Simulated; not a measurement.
Input and command of a calculation (plane waves; scalar-relativistic PAW potentials unless the input names others):

```yaml
crystal:
  lattice:
    - [2.347261211, -2.0178913777, -0.0189664586]
    - [2.347261211, 2.0178913777, -0.0189664586]
    - [-0.3922274384, 0.0, 3.0278056293]
  atoms:
    - { symbol: Hg, position: [0.5, 0.5, 0.5] }
basis:
  ecutwfc: 420
kpoints:
  mp_grid: { grid: [14, 14, 14] }
hamiltonian:
  xc: pbesol
scf:
  occupations: { method: gaussian, width: 0.1 }
  max_iter: 2.5
output:
  forces: true
  eigenvalues: true
  stress: true
```

```bash
dft run input.yaml --threads 1 --pin off --max-ram 1331MiB --backend cpu --events-out ev --progress --plain --runs-dir out
```

What is wrong with this input?

The program refuses it, because of a value of the wrong type (scf.max_iter: not typed → 2.5). Without that key it is accepted.

Abridged log:
```
Error: YAML parse error: error: line 16 column 13: invalid u64
  --> <input>:16:13
   |
14 | scf:
15 |   occupations: { method: gaussian, width: 0.1 }
16 |   max_iter: 2.5
   |             ^ invalid u64
17 | output:
18 |   forces: true
   |
```